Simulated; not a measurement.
How far is PAW off for YbPb?

```
Yb Pb
1.0
     3.56021    0.00000    0.00000
     0.00000    3.56021    0.00000
     0.00000    0.00000    4.53186
Yb Pb
1 1
Cartesian
  1.7801 1.7801 2.2659
  0.0000 0.0000 0.0000
```

Atom numbers follow the list: Yb1, Pb2.

The cell is COD entry 1537924, as deposited and not checked against the literature; nothing was relaxed. The listed cell was then made from it by scaling, straining or moving an atom.

Where the f shell is localised, expect the real compound to differ from this run without U.

Spin–orbit coupling is left out, though it moves levels of the heavy atoms by tenths of an eV or more.

Methods: DFT, PBE, PAW with the program's default frozen-core files, scalar-relativistic; DFT, PBE, all-electron LAPW, scalar-relativistic.

For PAW: a Γ-centred 9×9×8 k mesh, Fermi–Dirac smearing of 0.05 eV, cutoff 420 eV, no spin polarisation. LAPW targets a basis error of 0.25 meV/atom. The runs share mesh, smearing and spin set-up. Plane-wave (PAW) pressures include the program's estimate of the Pulay term.

Stress and pressure are positive in compression.

The change that made this cell: z strained by +2 % at fixed volume.

PAW results:

```csv
quantity,PAW
pressure (GPa),0.81
stress xx (GPa),1.14
stress zz (GPa),0.15
```

Task: What does LAPW (all electrons) give for the same quantities?

Result: 
```tsv
quantity	LAPW
pressure (GPa)	0.82
stress xx (GPa)	1.14
stress zz (GPa)	0.17
```

Time and hardware: of two timed runs behind this (inputs of 2 atoms), the shorter took 10 s of wall time and the longer 73 s, on one thread of Arm Neoverse V1. Launch command: `dft run input.yaml --threads 1 --pin off --max-ram 3072MiB --backend cpu --events-out ev --progress --plain --runs-dir out`. The hosts were shared, so the times are rough. The program was a development build.
